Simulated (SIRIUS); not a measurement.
ThSb in SIRIUS: convergence with wave cutoff

Input of the first run (wave cutoff 275.5 eV); the others differ in this setting and in those tied to it:

File sirius.json:

```json
{
  "control": {
    "processing_unit": "cpu",
    "verbosity": 2,
    "num_bands_to_print": 28,
    "print_forces": true,
    "print_stress": true
  },
  "parameters": {
    "electronic_structure_method": "pseudopotential",
    "xc_functionals": ["XC_GGA_X_PBE", "XC_GGA_C_PBE"],
    "gk_cutoff": 4.5,
    "pw_cutoff": 9.0,
    "ngridk": [6, 6, 6],
    "shiftk": [0, 0, 0],
    "smearing": "cold",
    "smearing_width": 0.0018374661,
    "num_bands": 28,
    "num_mag_dims": 0,
    "num_dft_iter": 100,
    "energy_tol": 1e-08,
    "density_tol": 1e-06
  },
  "iterative_solver": {
    "type": "davidson",
    "min_tolerance": 1e-09,
    "tolerance_scale": [0.1, 0.25]
  },
  "mixer": {
    "type": "anderson",
    "beta": 0.7,
    "max_history": 8
  },
  "settings": {
    "tol_ne": 1e-10,
    "pseudo_grid_cutoff": 6.5
  },
  "unit_cell": {
    "lattice_vectors": [
      [0.0, 5.969644827693, 5.969644827693],
      [5.969644827693, 0.0, 5.969644827693],
      [5.969644827693, 5.969644827693, 0.0]
    ],
    "atom_coordinate_units": "lattice",
    "atom_types": ["Th", "Sb"],
    "atom_files": {
      "Th": "Th.json",
      "Sb": "Sb.json"
    },
    "atoms": {
      "Th": [
        [0.0, 0.0, 0.0]
      ],
      "Sb": [
        [0.5, 0.5, 0.5]
      ]
    }
  }
}
```

Potentials or basis: PseudoDojo 0.5 PBE standard (scalar relativistic) with in-house norm-conserving actinide files, PBE (scalar relativistic).

Run with:

```console
$ upf_to_json Th.upf
$ upf_to_json Sb.upf
$ OMP_NUM_THREADS=1 sirius.scf --input=sirius.json --output=out.json --task=0
```

Hardware: 1 thread of Arm Neoverse V1, on a shared host.

| wave cutoff | energy less the tightest run (meV/atom) | pressure (GPa) | SCF cycles | CPU time (s) | peak memory (GiB) |
| --- | --- | --- | --- | --- | --- |
| 275.5 eV | 203182.27 | -1776.13 | 14 | 15 | 0.18 |
| 396.7 eV | 59098.64 | -863.15 | 22 | 26 | 0.22 |
| 540 eV | 11541.70 | -249.97 | 16 | 31 | 0.25 |
| 705.3 eV | 1367.84 | -44.60 | 13 | 49 | 0.31 |
| 892.7 eV | 59.61 | -1.34 | 13 | 59 | 0.39 |
| 1102.1 eV | 0.58 | 2.18 | 13 | 87 | 0.45 |
| 1457.5 eV | 0.15 | 2.21 | 13 | 130 | 0.6 |
| 1862.5 eV | 0.00 | 2.21 | 12 | 190 | 0.83 |

Against the tightest run, the energy stays within 1 meV/atom from 1102.1 eV on; the pressure stays within 0.1 GPa from 1102.1 eV on. The tightest run that finished is the yardstick and may itself not be fully converged.
